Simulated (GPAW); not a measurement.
The system is BiTeBr.

```xyz
3
Lattice="4.3096 0.0000 0.0000 -2.1548 3.7322 0.0000 0.0000 0.0000 6.8078" Properties=species:S:1:pos:R:3 pbc="T T T"
Bi    0.0000    0.0000    0.0419
Te    0.0000    2.4882    1.7764
Br    2.1548    1.2441    4.9896
```

The cell is a database's computed one.

Program: GPAW 26.7.0. Alike in all runs: no spin polarisation; cell as given; cutoff (eV) 600; smearing fermi-dirac 0.05 eV.

Problem. Order these runs on this cell by their band gap on the k mesh, lowest first.
A. level PBEsol; potentials or basis PAW data sets generated in the run's folder for this functional, pw; k mesh 6 × 6 × 3; band path GMKGALHA,LM,KH; band points 60
B. level r2SCAN; potentials or basis GPAW PAW data sets (gpaw-data 1.2.1), pw; k mesh 6 × 6 × 3; band path GMKGALHA,LM,KH; band points 60
C. level PBEsol; potentials or basis PAW data sets generated in the run's folder for this functional, pw; k mesh 7 × 7 × 4

Solution. C (1.19 eV), A (1.39 eV), B (1.74 eV).

Caveats: spin-orbit coupling is left out, which as a rule narrows the gap of such compounds by several tenths of an eV; the mesh misses the band edges, which the band path finds closer together (some runs); an odd mesh through Γ misses points on the zone boundary, where band edges often lie (some runs).

Not every run made on this cell is shown here.

Wall time of the runs with 3 atoms in the input: PBEsol single point, 58 s on one thread of Arm Neoverse V1; PBEsol band structure, 97 s on one thread of Arm Neoverse V2; r2SCAN band structure, 8.6 min on one thread of Intel Xeon at 2.5 GHz (Skylake/Cascade Lake). The times give a sense of scale, and aren't a controlled comparison. The hosts were shared with other jobs, which can slow a run.
